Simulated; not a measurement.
Is this structure of AuBr stable?

Atoms and cell were relaxed at zero pressure (20.3 % in volume from the start). The relaxed cell:

```
CELL_PARAMETERS angstrom
-3.72762 3.72762 4.67735
3.72762 -3.72762 4.67735
3.72762 3.72762 -4.67735
ATOMIC_POSITIONS crystal
Au 0.00000 0.00000 0.00000
Au 0.00000 0.50000 0.00000
Au 0.50000 0.00000 0.50000
Au 0.00000 0.00000 0.50000
Br 0.41819 0.16819 0.25000
Br 0.16819 0.41819 0.75000
Br 0.58181 0.83181 0.75000
Br 0.83181 0.58181 0.25000
```

Space group I4_1/amd (No. 141); conventional cell a = 7.455 Å, b = 7.455 Å, c = 9.355 Å, α = 90.00°, β = 90.00°, γ = 90.00°.

Method: PBE, PAW datasets, plane waves to 420 eV, 6×6×6 Γ-centred mesh, fermi-dirac occupations of width 0.100 eV. Spin: none; no U, no spin-orbit coupling.

Task: Where does it lie against the elements?

Result: -0.122 eV an atom at 0 K against the elements' lowest computed crystals and the free molecules of gases, with no empirical correction.

Task: Does it lie on the convex hull?

Result: Among the phases that we computed and relaxed alike, the lowest mixture with other formulas is 33 % Au + 67 % AuBr3 (shares of atoms). The cell lies 9 meV an atom below it, too near to call.

The start was: a database entry at a slightly scaled volume.

Caveats: differences under 20 meV an atom lie within the error of meshes and cutoff; the relaxation keeps the start's symmetry, so a distorted cell may lie lower; no dispersion correction, which matters between weakly bound layers; no spin-orbit coupling, which can move compounds of heavy elements by tens of meV.

The run behind this (8 atoms in its input) took 2.4 min (wall time) on 2 threads of Arm Neoverse V2, with a peak memory of 0.74 GiB. Command: `dft run input.yaml --threads 2 --pin off --max-ram 3584MiB --backend cpu --events-out ev --progress --plain --runs-dir out`. The host was shared, and the program was a development build.
